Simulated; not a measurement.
Level of theory: DFT PBE, scalar-relativistic, plane waves, PAW. Settings: cutoff 420 eV, Γ-centred meshes spaced at most about 0.3 Å⁻¹ (2π included), Gaussian smearing. No spin polarisation.

Temperature and zero-point effects are left out.

Two relaxed structures of SnS2:

A. Space group P-4m2 (No. 115), tetragonal, a = 3.787 Å, c = 6.770 Å. Sn has 4 S at 2.44 Å; around S lie 2 Sn at 2.44 Å.

B. Space group I-42d (No. 122), tetragonal, a = 6.132 Å, c = 9.863 Å. Sn is surrounded by 4 S at 2.43 Å; S has 2 Sn at 2.43 Å.

**Question.** Which form is favoured at zero pressure, and by what margin per atom?

**Answer.** B is lower, by 17 meV/atom. A has space group P-4m2 (No. 115), 32.4 Å³/atom and a gap of 1.13 eV on its mesh; B has space group I-42d (No. 122), 30.9 Å³/atom and a gap of 1.89 eV. Origin: A, invented; B, reached from a Materials Project cell. Shaken at random and relaxed again, A came back. The lowest form computed isn't among them: it has the cadmium iodide type, space group P-3m1 (No. 164), 27.5 Å³/atom, is reached from a measured cell (COD) and lies 66 meV/atom below the best shown. Checks on A: phonons real on a 2×2×1 q mesh, imaginary between its points (to 27i cm⁻¹, which can come from the interpolation).

Weakly bound directions are ill-defined at this level, which has no dispersion term (P-4m2), and this can change margins and order among such cells. Kohn–Sham gaps at this level usually fall short of measured ones. Cells without such a test can be saddle points. Some types were kept out of the candidates beforehand, so the set may lack a known form.
